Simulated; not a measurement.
**EuZn2P2: the effect of Hubbard term**

EuZn2P2:

```
Eu Zn P
1.0
     4.06419    0.00000    0.00000
    -2.03209    3.51969    0.00000
     0.00000    0.00000    6.91073
Eu Zn P
1 2 2
Direct
  0.00000 0.00000 0.00000
  0.33333 0.66667 0.63406
  0.66667 0.33333 0.36594
  0.33333 0.66667 0.27023
  0.66667 0.33333 0.72977
```

The cell is a database's computed one.

Alike in all runs:

- Program: an electronic-structure code
- Task: band structure
- Functional: PBEsol
- Potentials or basis: built-in PAW
- Cutoff: 420 eV
- Density cutoff: 1680 eV
- k mesh: 8 × 8 × 4
- Occupations: fermi-dirac, width 0.05 eV
- Spin: collinear spin, ferromagnetic start
- Starting moments: [7.0, 0.0, 0.0, 0.0, 0.0] μB
- Path: [["G", "M", "K", "G", "A", "L", "H", "A"], ["L", "M"], ["K", "H"]]
- Points for each segment of the path: 14
- Hubbard projectors: ortho-atomic (the default)
- Double counting: fll (the default)

Problem. One run gave: pressure -2.8 GPa; largest force 0.12 eV/Å. Which Hubbard term did it use?
A. Eu f U = 6 eV
B. Eu f U = 2 eV
C. Eu f U = 8 eV
D. Eu f U = 1 eV
E. Eu f U = 3 eV

Solution. D.

| Hubbard term | pressure (GPa) | largest force (eV/Å) |
| --- | --- | --- |
| none | -3.2 | 0.14 |
| Eu f U = 1 eV | -2.8 | 0.12 |
| Eu f U = 2 eV | -2.5 | 0.09 |
| Eu f U = 3 eV | -2.2 | 0.06 |
| Eu f U = 4 eV | -2.0 | 0.04 |
| Eu f U = 5 eV | -1.8 | 0.03 |
| Eu f U = 6 eV | -1.6 | 0.04 |
| Eu f U = 8 eV | -1.4 | 0.05 |

Caveats: a cell with one magnetic atom can't hold antiferromagnetic order, which such compounds often take; the PAW data sets come from PBE, with cores solved anew for the run's functional, which leaves a small shift of forces and pressure; the magnetic or orbital state may not be the lowest (some runs).

Not every run made on this cell is shown here.

Wall time of the runs with 5 atoms in the input: PBEsol band structure, 34 s; PBEsol+U band structure (7 runs), 30 to 46 s each. They ran on 2 threads of Arm Neoverse V2. Launch command: `dft run input.yaml --threads 2 --pin off --max-ram 5632MiB --backend cpu --events-out ev --progress --plain --runs-dir out`. This isn't a like-for-like benchmark. The hosts were shared, and the program was a development build.
